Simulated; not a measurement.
CsLuS2 (R-3m) from a database of computed structures at its r2SCAN geometry, run in a plane-wave code at 3 levels of theory. Calculated for a static, non-magnetic cell.

The LDA input:
```yaml
crystal:
  lattice:
    - [1.9993384695, 1.1543186036, 8.0335449648]
    - [-1.9993384695, 1.1543186036, 8.0335449648]
    - [0.0, -2.3086372072, 8.0335449648]
  atoms:
    - { symbol: Cs, position: [0.0, 0.0, 0.0] }
    - { symbol: Lu, position: [0.5, 0.5, 0.5] }
    - { symbol: S, position: [0.7737842114, 0.7737842114, 0.7737842114] }
    - { symbol: S, position: [0.2262157886, 0.2262157886, 0.2262157886] }
kpoints:
  mp_grid: { grid: [8, 8, 8] }
  band_path:
    path:
      - [0.0, 0.0, 0.0]
      - [0.5, 0.5, 0.5]
      - [0.8195693013, 0.1804306987, 0.5]
      - [0.5, -0.1804306987, 0.1804306987]
      - [0.5, 0.0, 0.0]
      - [0.3402153493, -0.3402153493, 0.0]
      - [0.6597846507, 0.0, 0.3402153493]
      - [0.5, 0.0, 0.5]
      - [0.0, 0.5, 0.5]
    npoints: 1
hamiltonian:
  xc: lda
scf:
  occupations: { method: fixed }
  n_extra_bands: 5
output:
  forces: true
  stress: true
  eigenvalues: true
  write_density: true
  write_potential: true
  elf: true
  volumetric_format: npy
```

Main results, then, where recorded, the levels near the gap in eV from the Fermi energy (columns number the bands from 0), one row a point of the path (Γ, T, H₂, H₀, L, S₀, S₂, F, F):
```
Crystal: 4 atoms, lattice volume = 111.242 Å³
Symmetry: 12 space group operations
Space group: R-3m (ITA 166)
```
```
Basis set: ecut = 420 eV, 2193 PW (Γ), FFT grids on a1−a2, a2, −a2+a3
Bands: 28, of which v1, the nominal top of the filled ones, is band 23 counted from 1 (22 counted from 0)
k-points: 65 of 512
Free energy (F): -21744.390914 eV
Fermi energy:    7.285558 eV
--- Forces (eV/Å), atoms counted from 1 ---
  atom   1  Cs      0.00000      0.00000      0.00000
  atom   2  Lu      0.00000      0.00000      0.00000
  atom   3  S       0.00000      0.00000      0.14409
  atom   4  S       0.00000      0.00000    -0.14409
--- Stress (GPa, compression-positive) ---
       -3.527746       0.000000       0.000000
        0.000000      -3.527746       0.000000
        0.000000       0.000000      -3.928497
  P = ⅓ Tr σ = -3.6613 GPa (-36.613 kbar)
```
```tsv
band_18	band_19	band_20	band_21	band_22	band_23	band_24	band_25
-1.735	-1.735	-0.138	0.000	0.000	2.483	3.396	3.539
-1.702	-1.702	-0.960	-0.081	-0.081	2.925	3.514	3.613
-2.479	-2.217	-1.438	-1.279	-1.187	3.491	4.458	4.578
-2.479	-2.217	-1.438	-1.279	-1.187	3.491	4.458	4.578
-2.489	-1.439	-1.261	-1.257	-0.946	2.551	2.897	4.849
-2.482	-2.208	-1.433	-1.322	-1.152	3.503	4.470	4.592
-2.482	-2.208	-1.433	-1.322	-1.152	3.503	4.470	4.592
-2.064	-1.797	-1.548	-0.814	-0.711	1.828	3.830	4.851
-2.064	-1.797	-1.548	-0.814	-0.711	1.828	3.830	4.851
```

The LDA gap is indirect, 1.83 eV (Γ to F), below the direct gap of 2.48 eV at Γ.

PBE+SOC. Against the first input these blocks differ (the band path and keys that only write files left aside):
```yaml
hamiltonian:
  xc: pbe
scf:
  occupations: { method: fixed }
  n_extra_bands: 10
magnetization:
  noncollinear: true
  spin_orbit: true
```

```
Basis set: ecut = 420 eV, 2193 PW (Γ), FFT grids on a1−a3, a2−a3, a3
Bands: 56, of which v1, the nominal top of the filled ones, is band 46 counted from 1 (45 counted from 0)
k-points: 65 of 512
Free energy (F): -22235.894521 eV
Fermi energy:    7.596471 eV
--- Forces (eV/Å), atoms counted from 1 ---
  atom   1  Cs      0.00000      0.00000      0.00000
  atom   2  Lu      0.00000      0.00000      0.00000
  atom   3  S       0.00000      0.00000    -0.07778
  atom   4  S       0.00000      0.00000      0.07778
--- Stress (GPa, compression-positive) ---
        0.813139       0.000000       0.000000
        0.000000       0.813139       0.000000
        0.000000       0.000000       0.402651
  P = ⅓ Tr σ = 0.6763 GPa (6.763 kbar)
```
```tsv
band_36	band_37	band_38	band_39	band_40	band_41	band_42	band_43	band_44	band_45	band_46	band_47	band_48	band_49	band_50	band_51
-1.761	-1.761	-1.749	-1.749	-0.205	-0.205	-0.071	-0.071	0.000	0.000	2.751	2.751	3.558	3.558	3.678	3.678
-1.729	-1.729	-1.715	-1.715	-0.919	-0.919	-0.175	-0.175	-0.082	-0.082	3.141	3.141	3.631	3.631	3.760	3.760
-2.493	-2.493	-2.220	-2.220	-1.447	-1.447	-1.310	-1.310	-1.209	-1.209	3.646	3.646	4.547	4.547	4.767	4.767
-2.493	-2.493	-2.220	-2.220	-1.447	-1.447	-1.310	-1.310	-1.209	-1.209	3.646	3.646	4.547	4.547	4.767	4.767
-2.501	-2.501	-1.465	-1.465	-1.277	-1.277	-1.274	-1.274	-0.969	-0.969	2.698	2.698	3.081	3.081	4.954	4.954
-2.497	-2.497	-2.211	-2.211	-1.445	-1.445	-1.347	-1.347	-1.178	-1.178	3.658	3.658	4.556	4.556	4.783	4.783
-2.497	-2.497	-2.211	-2.211	-1.445	-1.445	-1.347	-1.347	-1.178	-1.178	3.658	3.658	4.556	4.556	4.783	4.783
-2.104	-2.104	-1.801	-1.801	-1.570	-1.570	-0.896	-0.896	-0.699	-0.699	2.002	2.002	4.015	4.015	4.994	4.994
-2.104	-2.104	-1.801	-1.801	-1.570	-1.570	-0.896	-0.896	-0.699	-0.699	2.002	2.002	4.015	4.015	4.994	4.994
```

PBE+SOC gives an indirect gap of 2.00 eV, from Γ to F; the least direct gap is 2.70 eV at F. With the atoms held, the mean pressure is +0.68 GPa (compression positive).

**Question.** In the first input these blocks are replaced (the band path and keys that only write files left aside):
```yaml
hamiltonian:
  xc: r2scan
```
What comes out?

**Answer.**
```
Basis set: ecut = 500 eV, 2861 PW (Γ), FFT grids on a1−a3, a2−a3, a3
Bands: 28, of which v1, the nominal top of the filled ones, is band 23 counted from 1 (22 counted from 0)
k-points: 65 of 512
Free energy (F): -22249.613721 eV
Fermi energy:    7.298897 eV
--- Forces (eV/Å), atoms counted from 1 ---
  atom   1  Cs      0.00000      0.00000      0.00000
  atom   2  Lu      0.00000      0.00000      0.00000
  atom   3  S       0.00000      0.00000    -0.00157
  atom   4  S       0.00000      0.00000      0.00157
--- Stress (GPa, compression-positive) ---
       -0.005346       0.000000       0.000000
        0.000000      -0.005346       0.000000
        0.000000       0.000000       0.028403
  P = ⅓ Tr σ = 0.0059 GPa (0.059 kbar)
```
```tsv
band_18	band_19	band_20	band_21	band_22	band_23	band_24	band_25
-1.729	-1.729	-0.116	0.000	0.000	3.305	4.177	4.177
-1.696	-1.696	-0.810	-0.075	-0.075	3.639	4.258	4.258
-2.451	-2.214	-1.422	-1.267	-1.186	4.129	5.131	5.267
-2.451	-2.214	-1.422	-1.267	-1.186	4.129	5.131	5.267
-2.493	-1.437	-1.228	-1.215	-0.962	3.167	3.496	5.572
-2.456	-2.204	-1.421	-1.304	-1.152	4.144	5.148	5.272
-2.456	-2.204	-1.421	-1.304	-1.152	4.144	5.148	5.272
-2.090	-1.750	-1.543	-0.836	-0.713	2.429	4.550	5.563
-2.090	-1.750	-1.543	-0.836	-0.713	2.429	4.550	5.563
```
r2SCAN gives an indirect gap of 2.43 eV, from Γ to F; the least direct gap is 3.14 eV at F. The mean stress is close to zero (0.01 GPa).

Totals of different functionals, or with and without spin-orbit coupling, can't be compared.

Only the levels marked +SOC include spin-orbit coupling.

Timing: 6 timed runs behind this (inputs of 4 atoms) needed 17 s to 1.7 min of wall time each (median 29 s), on 2 threads of Arm Neoverse N1. For example: LDA single point, 17 s; PBE band structure, 19 s; PBE relaxation, 26 s; r2SCAN single point, 32 s; r2SCAN relaxation, 64 s. Launch command: `dft run input.yaml --threads 2 --pin off --max-ram 2211MiB --backend cpu --events-out ev --progress --plain --runs-dir out`. Each time covers all that its run computed. The hosts were shared with other jobs. The program was a development build.
